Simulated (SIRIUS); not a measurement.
The system is MgSi.

```
Si Mg
1.0
     2.90839    0.00000    0.00000
     0.00000    2.90839    0.00000
     0.00000    0.00000    4.10343
Si Mg
1 1
Direct
  0.50000 0.50000 0.50000
  0.00000 0.00000 0.00000
```

The cell comes from a database or a generator and needn't be the stable form of this composition.

```yaml
Program: SIRIUS 7.12.0
Task: single point
Functional: PBEsol
Potentials_or_basis: PseudoDojo 0.4.1 PBEsol standard (scalar relativistic)
Cutoff: 1152 eV
Density_cutoff: 4606 eV
k_mesh: 9 × 9 × 7
Occupations: fermi-dirac, width 0.05 eV
Spin: no spin polarisation
```

On this cell: pressure -1.4 GPa; largest force under 0.003 eV/Å; band gap on the k mesh none (metal or under the smearing width).

The same run follows on a disturbed copy (atoms moved at random, drawn with an rms of 0.05 Å):

```xyz
2
Lattice="2.9084 0.0000 0.0000 0.0000 2.9084 0.0000 0.0000 0.0000 4.1034" Properties=species:S:1:pos:R:3 pbc="T T T"
Si    1.4730    1.3973    2.0029
Mg   -0.0128    0.0234    0.0126
```

Q: What changes?

A: The energy (extrapolated to zero smearing) moves by +6.7 meV/atom; pressure -1.2 GPa; largest force 0.279 eV/Å; band gap on the k mesh none (metal or under the smearing width).

Forces in eV/Å, atoms in the order of the input:
```
Si  -0.055  0.138  0.229
Mg   0.059 -0.143 -0.232
```

Stress tensor (GPa, compression positive):
```
 0.83 -0.07 -0.11
-0.07  0.79  0.27
-0.11  0.27 -5.24
```

Run times: of two timed runs behind this (PBEsol single point; inputs of 2 atoms), the shorter took 21 s of wall time and the longer 4 min, on one thread of Intel Xeon 6975P-C (Granite Rapids) or Intel Xeon Platinum 8259CL (Skylake/Cascade Lake). The hosts were shared, so the times are rough.
